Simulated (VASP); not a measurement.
The system is GaAs.

```
As Ga
1.0
     3.99359    0.00000    0.00000
    -1.99680    3.45855    0.00000
     0.00000    0.00000    6.58611
As Ga
2 2
Direct
  0.66667 0.33333 0.87402
  0.33333 0.66667 0.37402
  0.66667 0.33333 0.49998
  0.33333 0.66667 0.99998
```

Measurements of this composition are mostly on another form, of space group No. 216.

Base run:

```yaml
Program: VASP 6.6.1
Functional: PW91
Potentials_or_basis: VASP PAW PBE potentials, release 64 (As, Ga_d)
Cutoff: 520 eV
k_mesh: 8 × 8 × 4
Occupations: fermi-dirac, width 0.05 eV
Spin: no spin polarisation
```

Its results: band gap on the k mesh 0.46 eV, direct.

**Question.** After a change of settings the same cell gave: band gap on the k mesh 0.35 eV, direct. Which change was it?
A. functional from PW91 to BLYP; further incar settings from ALGO = Fast; EDIFF = 1e-06; NBANDS = 26 to ALGO = Normal; EDIFF = 1e-06
B. functional from PW91 to revPBE; further incar settings from ALGO = Fast; EDIFF = 1e-06; NBANDS = 26 to ALGO = Normal; EDIFF = 1e-07
C. functional from PW91 to RPBE; further incar settings from ALGO = Fast; EDIFF = 1e-06; NBANDS = 26 to ALGO = Normal; EDIFF = 1e-06; NBANDS = 26

**Answer.** A.

Wall times with 4 atoms in the input: BLYP band structure, 3 min; PW91 band structure, 3.2 min; RPBE band structure, 3.8 min; revPBE band structure, 3.9 min. They ran on one MPI rank of Intel Xeon Platinum 8559C (Emerald Rapids). Launch command: `mpirun -np 1 vasp_std > vasp.out`. This isn't a like-for-like benchmark. The hosts were shared, so the times are rough.
